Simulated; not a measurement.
**Could BPO4 exist in this structure?**

Plane-wave DFT with scalar-relativistic PAW potentials. The crystal relaxes under PBE to I-4 with a = 4.437 Å, c = 6.708 Å, 11.01 Å³/atom. No spin polarisation.

```
B P O
1.0
    -2.21860    2.21860    3.35385
     2.21860   -2.21860    3.35385
     2.21860    2.21860   -3.35385
B P O
1 1 4
Direct
  0.75000 0.25000 0.50000
  0.00000 0.00000 0.00000
  0.38579 0.25928 0.39113
  0.74072 0.13186 0.12651
  0.86814 0.99465 0.60887
  0.00535 0.61421 0.87349
```

Problem. Test it against the elements, against displacements at the zone centre and against strain.

Solution.
- Energy over the elements: -2.282 eV/atom (PBE, standard states in the same functional, gases uncorrected)
- Optical modes at Γ: all 15 real, 225 to 1098 cm⁻¹ (PBEsol, without the LO-TO term)
- Least eigenvalue of the elastic tensor: 57 GPa (PBEsol)

It passes all three tests. So it is a local minimum against everything tried and bound against the elements. Modes at other wave vectors, other structures and decomposition into other compounds weren't tested here. The modes and the tensor belong to cells relaxed at their own level (10.65 Å³/atom for the tensor), not to the cell shown; modes and shear constants soften as a cell grows, so the larger cell shown may fail a test that the smaller one passes.

Run times: 9 timed runs behind this took 0.59 s to 13 min of wall time each (median 5.8 s), on 1 to 8 threads of Arm Neoverse V1 or Arm Neoverse V2 (where recorded). Among them: PBE cell relaxation (6 atoms), 62 s on one thread; PBEsol phonon run, 3.7 min on 2 threads; PBEsol elastic-constant run (6 atoms), 13 min on 2 threads. This isn't a like-for-like benchmark. Some hosts were shared with other jobs. The program was a development build.
